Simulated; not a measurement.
## NaF (Villiaumite): the effect of target pressure

NaF (Villiaumite):

```xyz
2
Lattice="0.0000 2.3200 2.3200 2.3200 0.0000 2.3200 2.3200 2.3200 0.0000" Properties=species:S:1:pos:R:3 pbc="T T T"
Na    0.0000    0.0000    0.0000
F     2.3200    2.3200    2.3200
```

Alike in all runs:

```yaml
Program: an electronic-structure code
Task: relaxation of cell and atoms
Functional: PBEsol
Potentials_or_basis: all-electron LAPW, scalar-relativistic
Basis_error_allowed: 0.001 eV/atom
k_mesh: 10 × 10 × 10
Occupations: fermi-dirac, width 0.05 eV
Spin: no spin polarisation
```

Each run relaxes the cell or the atoms first.

Q: One run gave: relaxed volume 11.40 Å³/atom; gap on the mesh 6.65 eV. Which target pressure did it use?
A. 5 GPa
B. 20 GPa
C. 10 GPa
D. 0 GPa
E. 30 GPa

A: A.

```tsv
target pressure	relaxed volume (Å³/atom)	gap on the mesh (eV)
0 GPa	12.40	6.19
5 GPa	11.40	6.65
10 GPa	10.71	7.03
20 GPa	9.78	7.64
30 GPa	9.15	8.13
```

Caveats: the volume moved by over 15 % (some runs).

A k mesh can miss the band edges.

Timing: 5 timed runs behind this (PBEsol cell relaxation; inputs of 2 atoms) took 11 to 17 s of wall time each (median 15 s), on one thread of Arm Neoverse V2. The hosts were shared, so the times are rough. The program was a development build.
